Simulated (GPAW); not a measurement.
Crystal: Ge.

```xyz
2
Lattice="-2.5745 2.5745 1.3974 2.5745 -2.5745 1.3974 2.5745 2.5745 -1.3974" Properties=species:S:1:pos:R:3 pbc="T T T"
Ge    0.0000    0.0000    1.3974
Ge    2.5745    0.0000    0.6987
```

This isn't the form of Ge at room conditions, which is diamond.

- Program: GPAW 26.7.0
- Task: relaxation of cell and atoms
- Functional: PBEsol
- Dispersion: D4
- Potentials or basis: PAW data sets generated in the run's folder for this functional
- Cutoff: 600 eV
- Basis: pw
- k mesh: 11 × 11 × 11
- Occupations: fermi-dirac, width 0.05 eV
- Spin: no spin polarisation

At the start: pressure -2.6 GPa; volume 18.52 Å³/atom.

**Question.** How do energy, volume and symmetry change on relaxing?

**Answer.** Over 3 steps the energy falls by 4.8 meV/atom and the volume is 17.91 Å³/atom (-3.3 %); space group I4_1/amd (No. 141, to 0.05 Å).

Step by step:
```tsv
step	energy change (eV)	largest force (eV/Å)	pressure (GPa)	volume (Å³)
1	0.0000	0.0000	-2.59	37.05
2	-0.0034	0.0000	-2.11	36.81
3	-0.0096	0.0000	0.09	35.82
```

Final structure:
```cif
data_structure
_symmetry_space_group_name_H-M 'P 1'
_symmetry_Int_Tables_number 1
_cell_length_a 3.8575
_cell_length_b 3.8575
_cell_length_c 3.8575
_cell_angle_alpha 97.357
_cell_angle_beta 97.357
_cell_angle_gamma 138.065
_cell_volume 35.82
loop_
_atom_site_label
_atom_site_type_symbol
_atom_site_fract_x
_atom_site_fract_y
_atom_site_fract_z
_atom_site_occupancy
Ge1 Ge 0.50000 0.50000 0.00000 1
Ge2 Ge 0.25000 0.75000 0.50000 1
```

Caveat: the real-space grid changes only in steps as the cell moves; pairwise dispersion overbinds metals, which lowers pressure and volume.

Run time: the PBEsol+D4 cell relaxation behind this (2 atoms in its input) took 77 s on one thread of Arm Neoverse V2. The host was shared, so the time is rough.
